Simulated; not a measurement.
# VOF3: field gradients at two levels of theory

Cell: a Materials Project structure (computed, not necessarily an observed phase).

```yaml
crystal:
  lattice:
    - [5.42050, 0.00000, 0.00000]
    - [0.33313, 5.58230, 0.00000]
    - [0.01383, 0.10994, 9.56145]
  atoms:
    - { symbol: V, position: [0.05483, 0.04469, 0.00972] }
    - { symbol: V, position: [0.54904, 0.47500, 0.99160] }
    - { symbol: V, position: [0.45562, 0.96253, 0.50537] }
    - { symbol: V, position: [0.96544, 0.45338, 0.49419] }
    - { symbol: O, position: [0.22102, 0.27548, 0.03717] }
    - { symbol: O, position: [0.80266, 0.22734, 0.46696] }
    - { symbol: O, position: [0.22763, 0.79672, 0.53154] }
    - { symbol: O, position: [0.72558, 0.22579, 0.96978] }
    - { symbol: F, position: [0.28271, 0.79545, 0.03354] }
    - { symbol: F, position: [0.43288, 0.04367, 0.32580] }
    - { symbol: F, position: [0.55410, 0.50366, 0.17547] }
    - { symbol: F, position: [0.09392, 0.51543, 0.32804] }
    - { symbol: F, position: [0.91007, 0.97578, 0.17060] }
    - { symbol: F, position: [0.27668, 0.27597, 0.54321] }
    - { symbol: F, position: [0.70816, 0.71317, 0.45678] }
    - { symbol: F, position: [0.05805, 0.00784, 0.82614] }
    - { symbol: F, position: [0.92300, 0.51582, 0.67408] }
    - { symbol: F, position: [0.39591, 0.51231, 0.82869] }
    - { symbol: F, position: [0.59338, 0.98666, 0.67222] }
    - { symbol: F, position: [0.76932, 0.69331, 0.95910] }
```

Atom numbers follow the list; atoms alike are taken as one site, whose name carries the number of the first.

First run. Computed with an electronic-structure code: DFT, PBE, plane waves and PAW, scalar-relativistic, 420 eV cutoff, Γ-centred 4×4×2 k-points, Fermi–Dirac smearing 0.02 eV.

```
site  atom  V_zz (10²¹ V/m²)     η
  V1     1             -6.34  0.72
  V4     4             10.53  0.57
  O5     5             -3.91  0.31
  O6     6              3.97  0.78
  O7     7              3.91  0.80
 F10    10             -7.25  0.92
 F11    11              7.97  0.59
 F12    12             -7.40  0.82
 F13    13              8.13  0.49
 F15    15             14.47  0.05
 F16    16              7.81  0.50
 F17    17             -7.13  0.89
 F18    18              8.24  0.52
 F19    19             -7.52  0.80
```

Second run. The same atoms and settings, except that the functional is r2SCAN and the cutoff is 500 eV.

Q: What does the second run give?

A: 

```csv
site,atom,V_zz,η,change of V_zz
V1,1,-6.45,0.65,-0.11
V4,4,10.17,0.64,-0.36
O5,5,-4.18,0.31,-0.27
O6,6,4.00,0.96,+0.03
O7,7,3.92,0.99,+0.01
F10,10,7.56,0.97,–
F11,11,8.62,0.54,+0.65
F12,12,-7.57,0.93,-0.17
F13,13,8.74,0.42,+0.61
F15,15,14.63,0.04,+0.16
F16,16,8.46,0.43,+0.65
F17,17,7.34,0.99,–
F18,18,8.85,0.47,+0.61
F19,19,-7.71,0.91,-0.19
```

The largest change of V_zz along a kept axis is on F11, from 7.97 to 8.62. In per cent, |V_zz| changes by -3 to +2 on V, 0 to +7 on O, +1 to +8 on F (all sites that start above 0.5, bar those whose gradient vanishes or changes sign or whose main axis turns by over 40°). Where |V_zz| stays above 0.1 and the axes keep their order, η moves most on O7, from 0.80 to 0.99. On F10, F17 the largest principal value lies along another axis in the second run, so the two V_zz can't be compared directly. The table leaves out 6 of the 20 sites, with |V_zz| up to 13.37; their tensors move by 0.57 at most along any direction. The statements above cover all sites.

For the first run: The largest force is 1.3 eV/Å, so the atoms aren't at the calculated equilibrium and relaxing them would move these values.
For the second run: At this cell the r2SCAN pressure is -8 GPa, so with r2SCAN the cell would shrink if it were relaxed. The entry's cell may itself be off. The largest force is 1.9 eV/Å, so the atoms aren't at the calculated equilibrium and relaxing them would move these values.

Time and hardware: of two timed runs behind this (inputs of 20 atoms), the shorter took 54 s of wall time and the longer 1.7 min, on one thread of Intel Xeon 6975P-C (Granite Rapids). Launch command: `dft run input.yaml --threads 1 --pin off --max-ram 2560MiB --backend cpu --events-out ev --progress --plain --runs-dir out`. The hosts were shared, so the times are rough. The program was a development build.
